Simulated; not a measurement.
# CdHg2: equation of state with PBE

The system is CdHg2.

```
Hg Cd
1.0
    -2.05287    2.05287    4.49223
     2.05287   -2.05287    4.49223
     2.05287    2.05287   -4.49223
Hg Cd
2 1
Direct
  0.66672 0.66672 0.00000
  0.33328 0.33328 0.00000
  0.00000 0.00000 0.00000
```

The cell comes from a database or a generator and needn't be the stable form of this composition.

```
Program             : unnamed code
Task                : equation of state
Functional          : PBE
Potentials or basis : built-in PAW
Cutoff              : 420 eV
Density cutoff      : 1680 eV
k mesh              : 9 × 9 × 9
Occupations         : fermi-dirac, width 0.05 eV
Spin                : no spin polarisation
```

```
Equilibrium volume                        : 25.11 Å³/atom (rough: see the caveat)
Bulk modulus at fixed shape and positions : 24 GPa (rough)
```

Energy against volume, from the lowest point:
```csv
volume (Å³/atom),energy (meV/atom)
23.727,6.95
24.232,2.53
24.737,0.37
25.242,0.00
25.747,1.05
26.252,3.22
26.756,6.27
```

All runs of the series together: 35 s on 2 threads of Arm Neoverse V2 (shared host).

Caveat: the fit is doubtful: noisy points or a state that changes with volume; the cell was scaled at fixed shape and fractional positions, which overstates the stiffness of a crystal with free parameters, most of all of layers and chains. Spin-orbit coupling is left out, which matters for the levels of Hg.
